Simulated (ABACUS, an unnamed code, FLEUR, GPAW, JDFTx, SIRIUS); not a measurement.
**HgI2: 6 runs at one level of theory**

```
Hg I
1.0
     2.36680   -3.70415    0.00000
     2.36680    3.70415    0.00000
     0.00000    0.00000   13.94300
Hg I
2 4
Direct
  0.34140 0.65860 0.50390
  0.65860 0.34140 0.00390
  0.59310 0.40690 0.37110
  0.40690 0.59310 0.87110
  0.08940 0.91060 0.63680
  0.91060 0.08940 0.13680
```

Alike in all runs: task single point; functional PBEsol; k mesh 7 × 7 × 2; occupations fermi-dirac, width 0.05 eV; no spin polarisation; no spin-orbit coupling. Pressure is positive in compression and, in plane waves, holds the error of the finite cutoff.

| program and potentials | plane-wave cutoff (eV) | notes | pressure (GPa) | largest force (eV/Å) |
| --- | --- | --- | --- | --- |
| ABACUS, PseudoDojo NC SR 0.4.1 PBEsol standard, plane waves | 966 | 11.33 valence electrons an atom on average | -0.15 | 0.114 |
| FLEUR, all-electron, FLAPW | - | - | - | 0.099 |
| JDFTx, PseudoDojo-SR-PBEsol-0.4.1-standard with smoothed tails | 952 | 11.33 valence electrons an atom on average | -0.16 | 0.115 |
| unnamed code, all-electron LAPW, scalar-relativistic | - | - | -0.17 | 0.099 |
| SIRIUS, all-electron FP-LAPW, apw+lo standard | - | - | - | 0.097 |
| GPAW, PAW data sets generated for this functional | 600 | 10.67 valence electrons an atom on average | 0.13 | 0.217 |

Force on atom 3 (I), eV/Å:

```tsv
program and potentials	x	y	z
ABACUS, PseudoDojo NC SR 0.4.1 PBEsol standard, plane waves	0.000	-0.113	-0.014
FLEUR, all-electron, FLAPW	0.000	-0.099	-0.005
JDFTx, PseudoDojo-SR-PBEsol-0.4.1-standard with smoothed tails	0.000	-0.114	-0.014
unnamed code, all-electron LAPW, scalar-relativistic	0.000	-0.099	-0.004
SIRIUS, all-electron FP-LAPW, apw+lo standard	0.000	-0.097	-0.002
GPAW, PAW data sets generated for this functional	0.000	-0.198	-0.090
```

The pressure spans -0.17 (unnamed code, all-electron LAPW, scalar-relativistic) to 0.13 GPa (GPAW, PAW data sets generated for this functional), with all-electron results at -0.17.

Differences between rows come from potentials, basis sets and numerical settings, since the functional is the same but for its coding. Runs on potential files found faulty are left out.

Wall-clock times with 6 atoms in the input: PBEsol single point in the unnamed code, 90 s on 4 threads. The hosts were shared, and the unnamed code was a development build.
